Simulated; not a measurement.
## HfPd (Pm-3m): total moment held at 0.4 μB

Theory: DFT, PBE, all-electron PAW with datasets made for the crystal, scalar-relativistic.

Command: `dft run input.yaml --threads 1 --pin off --max-ram 3072MiB --backend cpu --events-out ev --progress --plain --runs-dir out`

```yaml
crystal:
  lattice:
    - [3.30558441, 0.0, 0.0]
    - [0.0, 3.30558441, 0.0]
    - [0.0, 0.0, 3.30558441]
  atoms:
    - { symbol: Hf, position: [0.0, 0.0, 0.0], spin: 0.2 }
    - { symbol: Pd, position: [0.5, 0.5, 0.5], spin: 0.2 }
magnetization:
  spin_polarized: true
  initial_magnetization: 0.4
  spin_locking: { lock_magnetization: hard }
kpoints:
  mp_grid: { grid: [10, 10, 10] }
scf:
  occupations: { method: fermi_dirac, width: 0.05 }
  lower_state_search: "off"
hamiltonian:
  xc: pbe
  pseudopotentials: { kind: all_electron, datasets: crystal }
output:
  forces: true
  stress: true
  eigenvalues: false
```

Log:

```
settings of this run that can trade accuracy for cost: output.eigenvalues: false. Do not mix this run's numbers with those of runs without the same settings; the input reference describes each key
hamiltonian.pseudopotentials.datasets: crystal makes datasets for this crystal and solves the spheres of its atoms anew in each pass: cutoff 380.0 eV, the density's 1520.0 eV; for an error of 0.50 meV an atom under PBE, 1.0 meV for the cell; an energy difference from a run of another recipe may be off by several times the error for the cell, under r2SCAN by more, where some 0.1 meV an atom stays a …
band count auto-derived: 28 (N_el = 44.0; filled up to band 23; 27 by the electrons, moments and atoms)
Engine: dft
Pseudopotentials: kind: all_electron
Pseudopotential: Hf, paw, valence charge 26, recommended cutoff 380 eV (normal), crystal/all_electron/pbe/scalar/gaussian/Hf, Koelling and Harmon's equation, gaussian nucleus
Pseudopotential: Pd, paw, valence charge 18, recommended cutoff 380 eV (normal), crystal/all_electron/pbe/scalar/gaussian/Pd, Koelling and Harmon's equation, gaussian nucleus
Functional definition: PBE
  parameter kappa = 0.804
  parameter beta = 0.06672455060314922
  exchange = pbe_x(kappa = kappa, mu = beta*pi^2/3)
  correlation = pbe_c(beta = beta)
Crystal: 2 atoms, lattice volume = 36.120 Å³
Basis set: ecut = 380 eV, 619 PW (Γ), exchange–correlation on 48×48×48 points (8 copies of the dense FFT grid, shifted against one another)
Bands: 28, of which v1, the nominal top of the filled ones, is band 22 counted from 1 (21 counted from 0)
Symmetry: 48 space group operations
Space group: Pm-3m (ITA 221), of the structure as read, at distance tolerance 3.3e-5 Å
Magnetic group: BNS 221.92 (UNI 1594), of the structure as read, at distance tolerance 3.3e-5 Å
k-points: 56 of 1000
Non-local potential: Hf, projectors of the file, l = 0: 2, l = 1: 2, l = 2: 1, l = 3: 2
Non-local potential: Pd, projectors of the file, l = 0: 2, l = 1: 2, l = 2: 2
PAW form: soft (Blöchl's): semilocal exchange-correlation on the pseudo side does not see the compensation charge
PAW one-centre angular grid: Hf, 590 points (default); XC on its mesh's 1825 points in the sphere
PAW one-centre angular grid: Pd, 590 points (default); XC on its mesh's 1877 points in the sphere
Initial density: superposition of atomic densities (chi_scale 0.1, normalization cell, long waves kept (reshape's long-wave potential 0.00 eV rms))
Starting moments: Σ|m| = 0.4 μB on 2 of 2 sites
Initial wavefunctions: pseudopotential atomic-orbital guess
Functional: x = pbe(κ = 0.804, μ = 0.2195149727645171), c = pbe(β = 0.06672455060314922)
iter 1 solved again at ethr=1.00e-1 eV; its pass at ethr=1.00e-1 eV (dr2=1.02e2 eV) is discarded
SCF iter   1: F=—  HF=-547566.960071 eV  |F-HF|=—  |Δ(HF+E_count)|=         —  Δρ=2.09e-1 (↑2.03e-1 ↓2.09e-1)  dr2=1.03e2  dr2_m=1.68e-2  M=0.400 μB ∫|m|=0.400 μB  β_m=0.30  ethr=1.00e-1  ⟨swp⟩=2.0  Hψ=13522  notcnv=0
preconditioner: auto → Kerker (q_TF=auto, 2.820 Å⁻¹)  [metal: Δε(μ)=0.021 eV  Ē_g=17.010 eV  σ=0.050 eV  W_gap=0.11  n_scr=18 (ndim 8)  ℏωp=36.0 eV  f_vac=0.000  D(μ)=3.63/eV (n_scr^D=56)]
spin=Collinear: Kerker preconditioning applied to the charge; magnetization (m = ρ↑ − ρ↓) channel mixes plain (no charge-response kernel on spin).
iter 2 solved again at ethr=5.96e-4 eV; its pass at ethr=1.00e-1 eV (dr2=2.62e-1 eV) is discarded
SCF iter   2: F=—  HF=-547558.151318 eV  |F-HF|=—  |Δ(HF+E_count)|=    8.81e0  Δρ=1.56e-2 (↑1.56e-2 ↓1.48e-2)  dr2=2.53e-1  dr2_m=1.19e-2  M=0.400 μB ∫|m|=0.400 μB  β_m=0.29  ethr=5.96e-4  ⟨swp⟩=3.0  Hψ=13304  notcnv=0  defer=7
SCF iter   3: F=—  HF=-547557.731487 eV  |F-HF|=—  |Δ(HF+E_count)|=   4.20e-1  Δρ=1.67e-2 (↑1.67e-2 ↓1.41e-2)  dr2=3.96e-1  dr2_m=7.05e-3  M=0.400 μB ∫|m|=0.400 μB  β_m=0.49  ethr=5.76e-4  ⟨swp⟩=3.1  Hψ=7241  notcnv=0  defer=4
SCF iter   4: F=—  HF=-547557.907291 eV  |F-HF|=—  |Δ(HF+E_count)|=   1.76e-1  Δρ=9.04e-3 (↑6.53e-3 ↓9.04e-3)  dr2=7.81e-2  dr2_m=1.95e-3  M=0.400 μB ∫|m|=0.400 μB  β_m=0.64  ethr=5.76e-4  ⟨swp⟩=3.0  Hψ=7142  notcnv=0
SCF iter   5: F=—  HF=-547558.113969 eV  |F-HF|=—  |Δ(HF+E_count)|=   2.07e-1  Δρ=1.15e-2 (↑9.38e-3 ↓1.15e-2)  dr2=2.26e-1  dr2_m=5.15e-4  M=0.400 μB ∫|m|=0.400 μB  β_m=0.78  ethr=1.78e-4  ⟨swp⟩=3.0  Hψ=7568  notcnv=0
SCF iter   6: F=—  HF=-547558.112147 eV  |F-HF|=—  |Δ(HF+E_count)|=   1.82e-3  Δρ=4.89e-3 (↑4.11e-3 ↓4.89e-3)  dr2=5.48e-2  dr2_m=7.86e-5  M=0.400 μB ∫|m|=0.400 μB  β_m=0.65  ethr=1.78e-4  ⟨swp⟩=2.7  Hψ=6412  notcnv=0  defer=1
SCF iter   7: F=—  HF=-547558.106663 eV  |F-HF|=—  |Δ(HF+E_count)|=   5.48e-3  Δρ=3.32e-3 (↑2.73e-3 ↓3.32e-3)  dr2=2.52e-2  dr2_m=4.85e-5  M=0.400 μB ∫|m|=0.400 μB  β_m=0.83  ethr=1.24e-4  ⟨swp⟩=2.0  Hψ=5678  notcnv=0  defer=1
SCF iter   8: F=—  HF=-547558.102436 eV  |F-HF|=—  |Δ(HF+E_count)|=   4.23e-3  Δρ=4.48e-4 (↑4.03e-4 ↓4.48e-4)  dr2=3.09e-4  dr2_m=6.65e-6  M=0.400 μB ∫|m|=0.400 μB  β_m=0.91  ethr=5.73e-5  ⟨swp⟩=2.8  Hψ=6460  notcnv=0
SCF iter   9: F=—  HF=-547558.104545 eV  |F-HF|=—  |Δ(HF+E_count)|=   2.11e-3  Δρ=2.67e-4 (↑2.29e-4 ↓2.67e-4)  dr2=1.06e-4  dr2_m=4.58e-7  M=0.400 μB ∫|m|=0.400 μB  β_m=0.91  ethr=7.02e-7  ⟨swp⟩=3.0  Hψ=7412  notcnv=0
SCF iter  10: F=—  HF=-547558.104563 eV  |F-HF|=—  |Δ(HF+E_count)|=   1.77e-5  Δρ=8.60e-5 (↑8.60e-5 ↓6.30e-5)  dr2=1.10e-5  dr2_m=1.07e-7  M=0.400 μB ∫|m|=0.400 μB  β_m=0.96  ethr=2.40e-7  ⟨swp⟩=3.0  Hψ=6262  notcnv=0
SCF iter  11: F=—  HF=-547558.104543 eV  |F-HF|=—  |Δ(HF+E_count)|=   1.97e-5  Δρ=6.07e-5 (↑4.37e-5 ↓6.07e-5)  dr2=5.00e-6  dr2_m=4.20e-8  M=0.400 μB ∫|m|=0.400 μB  β_m=0.98  ethr=2.50e-8  ⟨swp⟩=3.0  Hψ=7680  notcnv=0
SCF iter  12: F=—  HF=-547558.104542 eV  |F-HF|=—  |Δ(HF+E_count)|=   7.79e-7  Δρ=8.62e-6 (↑8.62e-6 ↓5.67e-6)  dr2=7.33e-8  dr2_m=2.45e-9  M=0.400 μB ∫|m|=0.400 μB  β_m=0.99  ethr=1.14e-8  ⟨swp⟩=3.0  Hψ=6166  notcnv=0
iter 13 did not close the SCF: its close was put off for a magnetic moment that had not settled (scf_convergence_deferred on its scf_iter line)
SCF iter  13: F=-547558.104542 eV  HF=-547558.104542 eV  |F-HF|=4.89e-8  |Δ(HF+E_count)|=   1.50e-8  Δρ=4.88e-6 (↑3.75e-6 ↓4.88e-6)  dr2=3.96e-8  dr2_m=3.36e-10  M=0.400 μB ∫|m|=0.400 μB  β_m=0.88  ethr=1.67e-10  ⟨swp⟩=3.0  Hψ=7411  notcnv=0
SCF iter  14: F=-547558.104542 eV  HF=-547558.104542 eV  |F-HF|=1.05e-9  |Δ(HF+E_count)|=   8.61e-9  Δρ=1.08e-6 (↑8.99e-7 ↓1.08e-6)  dr2=1.81e-9  dr2_m=3.02e-11  M=0.400 μB ∫|m|=0.400 μB  ethr=9.01e-11  ⟨swp⟩=2.9  Hψ=5855  notcnv=0
SCF 1 converged in 14 iterations: F = -547558.104542 eV  dr2 = 1.81e-9
  Residual-converged pass: ⟨swp⟩=2.0  Hψ=3905  notcnv=0  max |occ|·‖R‖ = 5.2e-6 eV (tolerance 5.3e-6 eV)  dr2=1.78e-9  dr2_m=3.00e-11  dr2_onsite=6.64e-10  max |Δocc| = 4.7e-11
  greatest PAW one-centre occupation: 1.004 electrons in one spin orbital (limit 2), on the Pd atom at site 1 (counted from 0), in its partial waves of l = 0
SCF converged after 14 iterations
Stability checked in part: among states of this total moment the steps that led to this state did not find it unstable. No probe was made; neither looks for a lower state of another moment (fixed_total_moment; see scf.lower_state_search)
Magnetization: 0.4000 μB (22.2000 up, 21.8000 down)
Absolute magnetization: 0.4000 μB (∫|ρ↑−ρ↓|)
Spin contamination: -0.1030 ħ² per cell (⟨S²⟩ above its minimum at these occupations)
Per-site moments (μB) at R_I (Å): [(0.1771250956026612, 1.1808720302831908), (0.08160498326006163, 1.1808720302831908)]
Free energy (F): -547558.104542 eV
Harris-Foulkes:  -547558.104542 eV  (|F-HF|=1.05e-9)
Internal energy: -547558.086535 eV  (E = F + TS)
E sigma→0 (E₀):  -547558.095539 eV
Entropy (-TS):   -0.018007 eV (-9.004 meV/atom)
Past the cutoff: the bands carry plane waves up to 1.75 times it, of which those up to 1.5 times it add -0.000587 eV an atom, each by itself; the spheres take 0.000380 eV an atom off the energy for waves past 1.75 times it
By the cutoff:   a pressure is off by up to 0.008 GPa (1.2 times the spheres' own share and the shells' term, over an atom's volume, and 0.004 GPa: a bound that held against runs at twice the plane waves)
Past the cutoffs: a stress includes 0.0038 GPa for waves and charges beyond them, in addition to the slope of what the spheres take
In the spheres:  the bands' charges fall short by 1.6e-6 e at most (sound up to 1e-3)
Fermi energy:    22.028523 (↑ 22.180025, ↓ 21.877021) eV
--- Per-component energies (eV) ---
  E_band       = -42.363121
  E_kinetic    = 454.743857
  E_local      = -5000.717436  (includes V_loc(G=0)·N_el)
  E_nonlocal   = -2252.866707
  E_hartree    = 2640.251970
  E_xc         = -149.725093
  E_vxc        = -194.983357  (∫ρ·V_xc dr)
  E_paw        = -556740.307625  (= ΣΔE_a)
  E_vpaw       = -19634.327639  (= ΣTr[D̂ρ^β])
  E_ewald      = -7814.749086
  E_smearing   = -0.018007  (= −TS)
  E_closure    = 21305.283586  (closes the sum)
  Σ components = -547558.104542   (vs F -547558.104542, Δ=0.00e0)
  The terms above E_closure are by the made datasets' own strengths, without shells solved beside the bands.
--- Forces (eV/Å), atoms counted from 1 ---
  atom   1  Hf    -0.00000000     0.00000000    -0.00000000
  atom   2  Pd    -0.00000000     0.00000000     0.00000000
  max |Σ_I F_I| component: 1.19e-28 eV/Å
--- Stress (GPa, compression-positive) ---
        3.620957      -0.000000       0.000000
        0.000000       3.620957       0.000000
        0.000000       0.000000       3.620957
  P = ⅓ Tr σ = 3.6210 GPa (36.210 kbar)
settings of this run that can trade accuracy for cost: output.eigenvalues: false. Do not mix this run's numbers with those of runs without the same settings; the input reference describes each key
```

Site moments (μB): Hf1 0.18, Pd2 0.08. Cell moment 0.40 μB.

The magnetic group in the log treats spin as a scalar label, without spin–orbit coupling.

The runs typed with the search for lower states off end where their start leads. Spin–orbit coupling is left out although heavy atoms are present. None of this fixes the real material's magnetic order: only patterns that fit the cell were computed, at zero temperature, with a functional that can overstate moments.

It took 33 s on 1 thread of Arm Neoverse V1, with other jobs on the host, peak memory 0.87 GiB.
